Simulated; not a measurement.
## LaSF

Computed with an electronic-structure code (plane waves, PAW, 420 eV cutoff): PBE, scalar-relativistic, no spin polarisation, 8×8×4 k-mesh, Gaussian smearing of 0.05 eV; PAW files: the program's generated set soft_2.

```xyz
6
Lattice="4.0566 0.0000 0.0000 0.0000 4.0566 0.0000 0.0000 0.0000 7.0258" Properties=species:S:1:pos:R:3 pbc="T T T"
La    2.0283    0.0000    1.6276
La    0.0000    2.0283    5.3982
S     2.0283    0.0000    4.5629
S     0.0000    2.0283    2.4629
F     0.0000    0.0000    0.0000
F     2.0283    2.0283    0.0000
```

The chain of runs began from a cell as deposited in COD, expanded in volume.

Elastic constants come from the stress of slightly strained cells with relaxed atoms, in GPa, Voigt order xx, yy, zz, yz, xz, xy in the Cartesian frame of the vectors above.

```
147  64  67   0   0   0
 64 147  67   0   0   0
 67  67 131   0   0   0
  0   0   0  42   0   0
  0   0   0   0  42   0
  0   0   0   0   0  51
```

Problem. Is the crystal mechanically stable, and what are its polycrystalline moduli?

Solution. Stable against homogeneous strain: the smallest eigenvalue of the tensor is 42 GPa. Hill averages: K = 91 GPa, G = 42 GPa, E = 109 GPa, ν = 0.30.

The equation of state, an independent route, gives B0 = 91 GPa; its match is the Reuss value, 91 GPa, which holds for uniform pressure.

Run time: 50 s on 4 threads of AMD EPYC 9R45 96-Core Processor (Zen 5), on a shared host, peak memory 0.74 GiB.

 Scalar-relativistic only: spin–orbit splittings of the heavy atoms' levels are missing.
